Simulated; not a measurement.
Starting structure of a cell relaxation (symmetry kept):

Space group Pm-3m (No. 221). a = 4.258 Å, b = 4.258 Å, c = 4.258 Å, α = 90.00°, β = 90.00°, γ = 90.00°
```
atom site symmetry x y z
  Cs    1b m-3m  0.5000  0.5000  0.5000
  Au    1a m-3m  0.0000  0.0000  0.0000
```

Method: DFT r2SCAN, scalar-relativistic, plane waves, PAW.

Plane waves to 500 eV, a k mesh through Γ of 6×6×6 on the computed 2-atom cell and Gaussian smearing (0.02 eV); no spin polarisation.

Task: What does it relax to?

Result: The volume rises by 0.46 Å³/atom to 39.06 Å³/atom, and the energy falls by 0.3 meV/atom. Final structure:
```
Cs Au
1.0
     4.27489    0.00000    0.00000
     0.00000    4.27489    0.00000
     0.00000    0.00000    4.27489
Cs Au
1 1
Direct
  0.50000 0.50000 0.50000
  0.00000 0.00000 0.00000
```

Course of the relaxation (steps run on the plane waves of an earlier cell, and the basis is chosen afresh near the end, so energy and pressure can step there; trial steps that raised the energy were taken back; energies are free energies):

```tsv
step	E − E_final (meV/atom)	P (GPa)	V (Å³/atom)
1	0.3	0.17	38.60
2	0.1	0.11	38.78
3	0.0	0.00	39.06
4	0.0	0.00	39.06
```

Spin–orbit coupling is left out, which can shift energies with elements as heavy as these.

Cost: a run of the r2SCAN cell relaxation behind this (2 atoms in its input) needed 40 s on one thread of Intel Xeon at 2.5 GHz (Skylake/Cascade Lake), with a peak memory of 0.52 GiB. Command: `dft run input.yaml --threads 1 --pin off --max-ram 2560MiB --backend cpu --events-out ev --progress --plain --runs-dir out`. The host was shared, and the program was a development build.
